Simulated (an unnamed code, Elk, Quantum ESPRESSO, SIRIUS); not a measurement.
Fitting the PBEsol energy curve of Sb

The structure is cubic, space group Fm-3m (No. 225). Conventional cell: a = 4.742 Å, b = 4.742 Å, c = 4.742 Å, α = 90.00°, β = 90.00°, γ = 90.00°. Sb (site symmetry m-3m) has 12 Sb at 3.35 Å as nearest neighbours.

This isn't the form of Sb at room conditions, which is rhombohedral.

The cell was scaled at fixed shape and fractions and run with Quantum ESPRESSO, GBRV 1.5 PBEsol, cutoff 612 eV; PBEsol, k mesh 10 × 10 × 10 on the cell of 1 atom, fermi-dirac occupations of 0.05 eV, no spin polarisation, no spin-orbit coupling. Energies are those that the program minimises, any entropy of the smearing included. For a metal such a mesh isn't converged to the digits shown.

| V (Å³/atom) | energy over the lowest row (meV/atom) |
| --- | --- |
| 25.0660 | 10.53 |
| 25.5994 | 2.81 |
| 26.1327 | 0.00 |
| 26.6660 | ? |
| 27.1993 | 6.96 |
| 27.7326 | 16.11 |
| 28.2660 | 28.70 |

Question: Fit the third-order Birch-Murnaghan form, give V0, B0 and B′, and predict the energy left open.

Answer: With y = (V0/V)^(2/3), E = E0 + (9 V0 B0/16) [(y - 1)³ B′ + (y - 1)² (6 - 4y)]. Least squares through the rows shown give V0 = 26.2107 Å³/atom, E0 = -0.08 meV, B0 = 63.76 GPa (1 eV/Å³ = 160.218 GPa) and B′ = 3.28, with a largest miss of 0.04 meV. At V = 26.6660 the form with these constants gives 1.46 meV; the run gave 1.48 meV an atom. Other set-ups at this level, from all their volumes (Å³/atom, GPa): Elk, all-electron APW+lo, large basis: V0 26.153, B0 63.7; the unnamed code, all-electron LAPW, scalar-relativistic: V0 26.150, B0 63.45; SIRIUS, PseudoDojo 0.4.1 PBEsol standard (scalar relativistic): V0 26.192, B0 63.92.

Wall-clock times: PBEsol equation of state in the unnamed code, 20 s on one thread, on Arm Neoverse V2 or Intel Xeon 6975P-C (Granite Rapids). The times give a sense of scale. The hosts were shared with other jobs. The unnamed code was a development build. The version of Quantum ESPRESSO was 7.5.
